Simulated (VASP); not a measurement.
The system is HfS2.

```
Hf S
1.0
     3.63966    0.00000    0.00000
    -1.81983    3.15204    0.00000
     0.00000    0.00000    6.05556
Hf S
1 2
Direct
  0.00000 0.00000 0.00000
  0.33333 0.66667 0.23605
  0.66667 0.33333 0.76395
```

The cell is a database's computed one.

* Program: VASP 6.6.1
* Task: relaxation of cell and atoms
* Functional: vdW-DF2
* Potentials or basis: VASP PAW PBE potentials, release 64 (Hf_pv, S)
* Cutoff: 600 eV
* k mesh: 8 × 8 × 5
* Occupations: fermi-dirac, width 0.05 eV
* Spin: no spin polarisation

At the start: pressure 6.3 GPa; volume 23.16 Å³/atom.

Problem. Where does the relaxation end?

Solution. Over 9 steps the energy falls by 29.7 meV/atom and the volume is 24.47 Å³/atom (+5.7 %); space group P-3m1 (No. 164, to 0.05 Å).

Step by step:
```
step  energy change (eV)  largest force (eV/Å)  pressure (GPa)  volume (Å³)
   1              0.0000                0.7148            6.26        69.47
   2              0.0508                0.9699           -6.23        78.96
   3             -0.0852                0.1115           -0.10        73.45
   4             -0.0852                0.0967            0.01        73.36
   5             -0.0883                0.0295           -0.01        73.46
   6             -0.0889                0.0153           -0.02        73.52
   7             -0.0889                0.0175           -0.02        73.53
   8             -0.0890                0.0144           -0.03        73.50
   9             -0.0890                0.0058           -0.05        73.41
```

Final structure:
```yaml
crystal:
  lattice:
    - [3.73714, 0.00000, 0.00000]
    - [-1.86857, 3.23645, 0.00000]
    - [0.00000, 0.00000, 6.06971]
  atoms:
    - { symbol: Hf, position: [0.00000, 0.00000, 0.00000] }
    - { symbol: S, position: [0.33333, 0.66667, 0.23799] }
    - { symbol: S, position: [0.66667, 0.33333, 0.76201] }
```

Caveat: the PAW data sets were made with another functional, which shifts forces and pressure a little.

Time and hardware: the vdW-DF2 cell relaxation behind this (3 atoms in its input) took 7.8 min of wall time on one MPI rank of Intel Xeon 6975P-C (Granite Rapids). Launch command: `mpirun -np 1 vasp_std > vasp.out`. The host was shared with other jobs.
